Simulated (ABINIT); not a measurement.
# WO3 (Pm-3m) in ABINIT: a series of runs

The runs below take WO3 through single point, with AM05, revPBE.

Everything below comes from runs of ABINIT 10.8.3 (patched build). Logs are shortened: lines on timing, memory, paths and dates and some standing lists are left out, and cuts for length are marked. The log counts tension as positive stress, the text compression.

## Step 1: Starting point

The structure is cubic, space group Pm-3m (No. 221). The conventional cell has a = 3.806 Å, b = 3.806 Å, c = 3.806 Å, α = 90.00°, β = 90.00°, γ = 90.00°. W (site symmetry m-3m) is surrounded by 6 O at 1.90 Å. O (site symmetry 4/mmm) is surrounded by 2 W at 1.90 Å.

The cell comes from a database or a generator and needn't be the stable form of this composition.

## Step 2: Single point, AM05

run.abi

```
# Pseudopotentials
pp_dirpath "./"
pseudos "W.GGA_PBE-JTH.xml, O.GGA_PBE-JTH.xml"

# Structure
acell 7.1926845517 7.1926845517 7.1926845517
rprim
     1.0000000000     0.0000000000     0.0000000000
     0.0000000000     1.0000000000     0.0000000000
     0.0000000000     0.0000000000     1.0000000000
ntypat 2
znucl 74 8
natom 4
typat 1 2 2 2
xred
     0.0000000000     0.0000000000     0.0000000000
     0.5000000000     0.0000000000     0.0000000000
     0.0000000000     0.5000000000     0.0000000000
     0.0000000000     0.0000000000     0.5000000000

# Plane-wave basis
ecut 28.0
pawecutdg 50.0
pawxcdev 0
pawovlp 30

# k points
kptopt 1
ngkpt 7 7 7
nshiftk 1
shiftk 0.0 0.0 0.0

# Exchange and correlation
ixc -120135

# Bands and occupations
nband 20
occopt 3
tsmear 0.05 eV

# SCF cycle
nstep 100
tolvrs 1.0e-9

# Output
iomode 3
prtwf 0
prtden 0
prteig 0
prtebands 0
enunit 2
```

Potentials or basis: JTH PAW PBE v2.0.

Command:

```console
> abinit run.abi > log 2>&1
```

run.abo:

```text
.Version 10.8.3 of ABINIT
 Symmetries : space group Pm -3 m (#221); Bravais cP (primitive cubic)
================================================================================
 Values of the parameters that define the memory need of the present run
     intxc =       0    ionmov =       0      iscf =      17    lmnmax =      18
     lnmax =       6     mgfft =      36  mpssoang =       3    mqgrid =    3001
     natom =       4  nloc_mem =       2    nspden =       1   nspinor =       1
    nsppol =       1      nsym =      48    n1xccc =       1    ntypat =       2
    occopt =       3   xclevel =       2
       mpw =        2649          nfft =       46656          nkpt =          20
 PAW method is used; the additional fine FFT grid is defined by:
   mgfftf=        48    nfftf =    110592
================================================================================
================================================================================

--------------------------------------------------------------------------------
------------- Echo of variables that govern the present computation ------------
--------------------------------------------------------------------------------
 -outvars: echo values of preprocessed input variables --------
            acell      7.1926845517E+00  7.1926845517E+00  7.1926845517E+00 Bohr
              amu      1.83850000E+02  1.59994000E+01
             ecut      2.80000000E+01 Hartree
           enunit           2
              ixc     -120135
         kptrlatt        7    0    0      0    7    0      0    0    7
          kptrlen      5.03487919E+01
            natom           4
            nband          20
            ngfft          36      36      36
          ngfftdg          48      48      48
             nkpt          20
            nstep         100
             nsym          48
           ntypat           2
           occopt           3
        pawecutdg      5.00000000E+01 Hartree
          pawovlp      3.0000000000E+01
         pawxcdev           0
           prtden           0
        prtebands           0
           prteig           0
            prtwf           0
          spgroup         221
           tolvrs      1.00000000E-09
           tsmear      1.83746611E-03 Hartree
            typat      1  2  2  2
           useylm           1
           xangst      0.0000000000E+00  0.0000000000E+00  0.0000000000E+00
                       1.9031023737E+00  0.0000000000E+00  0.0000000000E+00
                       0.0000000000E+00  1.9031023737E+00  0.0000000000E+00
                       0.0000000000E+00  0.0000000000E+00  1.9031023737E+00
            xcart      0.0000000000E+00  0.0000000000E+00  0.0000000000E+00
                       3.5963422759E+00  0.0000000000E+00  0.0000000000E+00
[... 168 lines left out ...]
    3     -0.00000000000000    -0.00000000000000    -0.00000000000000
    4     -0.00000000000000    -0.00000000000000    -0.00000000000000
 frms,max,avg= 0.0000000E+00 0.0000000E+00   0.000E+00  0.000E+00  0.000E+00 e/A
 length scales=  7.192684551700  7.192684551700  7.192684551700 bohr
              =  3.806204747392  3.806204747392  3.806204747392 angstroms
 Fermi (or HOMO) energy (hartree) =   0.05936   Average Vxc (hartree)=  -0.35164
 Eigenvalues (hartree) for nkpt=  20  k points:
 kpt#   1, nband= 20, wtk=  0.00292, kpt=  0.0000  0.0000  0.0000 (reduced coord)
  -2.70251   -1.38464   -1.38464   -1.38464   -0.62375   -0.59385   -0.59385   -0.06481
  -0.06481   -0.06481    0.00593    0.00593    0.00593    0.01188    0.01188    0.01188
   0.06915    0.06915    0.06915    0.25463
      occupation numbers for kpt#   1
   2.00000    2.00000    2.00000    2.00000    2.00000    2.00000    2.00000    2.00000
   2.00000    2.00000    2.00000    2.00000    2.00000    2.00000    2.00000    2.00000
   0.00969    0.00969    0.00969    0.00000
 prteigrs : prtvol=0 or 1, do not print more k-points.

 Fermi (or HOMO) energy (eV) =   1.61533   Average Vxc (eV)=  -9.56872
 Eigenvalues (   eV  ) for nkpt=  20  k points:
 kpt#   1, nband= 20, wtk=  0.00292, kpt=  0.0000  0.0000  0.0000 (reduced coord)
 -73.53894  -37.67785  -37.67785  -37.67785  -16.97310  -16.15937  -16.15937   -1.76351
  -1.76351   -1.76351    0.16139    0.16139    0.16139    0.32334    0.32334    0.32334
   1.88156    1.88156    1.88156    6.92873
 prteigrs : prtvol=0 or 1, do not print more k-points.

--- !EnergyTerms
iteration_state     : {dtset: 1, }
comment             : Components of total free energy in Hartree
kinetic             :  2.91255114052078E+01
hartree             :  3.89585808445259E+01
xc                  : -1.61609850011342E+01
Ewald energy        : -7.20671787295565E+01
psp_core            :  5.23268931888490E+00
local_psp           : -1.09387192659165E+02
PAW spherical_terms :  6.91612202398099E+00
internal            : -1.17382452797256E+02
'-kT*entropy'       : -1.01366198838387E-05
total_energy        : -1.17382462933876E+02
total_energy_eV     : -3.19413953739826E+03
...

--- !EnergyTermsDC
iteration_state     : {dtset: 1, }
comment             : '"Double-counting" decomposition of free energy'
band_energy         : -1.84320126513763E+01
Ewald energy        : -7.20671787295565E+01
psp_core            :  5.23268931888490E+00
xc_dc               : -3.96263891102410E+01
PAW spherical_terms :  7.51044430356773E+00
internal            : -1.17382446868721E+02
'-kT*entropy'       : -1.01366198838387E-05
total_energy_dc     : -1.17382457005341E+02
total_energy_dc_eV  : -3.19413937607459E+03
...

--- !EnergyTermsWithPAWCore
iteration_state     : {dtset: 1, }
comment             : 'Components of total free energy, including PAW core contributions'
Total energy        : -1.63586669850091E+04
Total energy DC     : -1.63586669790805E+04
Total energy (eV)   : -4.45142005798459E+05
Total energy DC (eV): -4.45142005637136E+05
...

 Cartesian components of stress tensor (hartree/bohr^3)
  sigma(1 1)= -1.63275032E-06  sigma(3 2)=  0.00000000E+00
  sigma(2 2)= -1.63275032E-06  sigma(3 1)=  0.00000000E+00
  sigma(3 3)= -1.63275032E-06  sigma(2 1)=  0.00000000E+00

-Cartesian components of stress tensor (GPa)         [Pressure=  4.8037E-02 GPa]
- sigma(1 1)= -4.80371728E-02  sigma(3 2)=  0.00000000E+00
- sigma(2 2)= -4.80371728E-02  sigma(3 1)=  0.00000000E+00
- sigma(3 3)= -4.80371728E-02  sigma(2 1)=  0.00000000E+00

== END DATASET(S) ==============================================================
================================================================================

 -outvars: echo values of variables after computation  --------
            acell      7.1926845517E+00  7.1926845517E+00  7.1926845517E+00 Bohr
           etotal     -1.1738245701E+02
            fcart     -0.0000000000E+00 -0.0000000000E+00 -0.0000000000E+00
                      -0.0000000000E+00 -0.0000000000E+00 -0.0000000000E+00
                      -0.0000000000E+00 -0.0000000000E+00 -0.0000000000E+00
                      -0.0000000000E+00 -0.0000000000E+00 -0.0000000000E+00
           strten     -1.6327503166E-06 -1.6327503166E-06 -1.6327503166E-06
                       0.0000000000E+00  0.0000000000E+00  0.0000000000E+00
           xangst      0.0000000000E+00  0.0000000000E+00  0.0000000000E+00
                       1.9031023737E+00  0.0000000000E+00  0.0000000000E+00
                       0.0000000000E+00  1.9031023737E+00  0.0000000000E+00
                       0.0000000000E+00  0.0000000000E+00  1.9031023737E+00
             xred      0.0000000000E+00  0.0000000000E+00  0.0000000000E+00
                       5.0000000000E-01  0.0000000000E+00  0.0000000000E+00
                       0.0000000000E+00  5.0000000000E-01  0.0000000000E+00
                       0.0000000000E+00  0.0000000000E+00  5.0000000000E-01
 Calculation completed.
```

It took 57 s on 1 thread of Arm Neoverse V2, shared host; peak memory 0.14 GiB.

What came out:

```
Free energy            : -3194.1394 eV
Pressure               : 0.0 GPa
Band gap on the k mesh : 0.60 eV, indirect (least direct gap 1.56 eV)
```

Caveat: the PAW data sets were made with another functional, which shifts forces and pressure a little; spin-orbit coupling is left out, which moves the levels of the heavy elements; an odd mesh through Γ misses points on the zone boundary, where band edges often lie; the atomic spheres overlap.

## Step 3: Single point, revPBE

run.abi: that of step 2 with these lines changed.

```diff
@@ -33,3 +33,3 @@
 # Exchange and correlation
-ixc -120135
+ixc 14
```

Potentials or basis: JTH PAW PBE v2.0.

Command:

```console
> abinit run.abi > log 2>&1
```

Run time: 44 s. Hardware: 1 thread of Arm Neoverse V2, shared host; peak memory 0.14 GiB.

The run converged. Its results:

```
Free energy            : -3195.1216 eV
Pressure               : 7.3 GPa
Band gap on the k mesh : 0.70 eV, indirect (least direct gap 1.66 eV)
```

Levels at points of the mesh, in eV from the valence-band top:
| k point | band 14 | band 15 | band 16 | band 17 | band 18 | band 19 |
| --- | --- | --- | --- | --- | --- | --- |
| (0.00, 0.00, 0.00) | -0.95 | -0.95 | -0.95 | 0.70 | 0.70 | 0.70 |

Caveat: the PAW data sets were made with another functional, which shifts forces and pressure a little; spin-orbit coupling is left out, which moves the levels of the heavy elements; an odd mesh through Γ misses points on the zone boundary, where band edges often lie; the atomic spheres overlap.
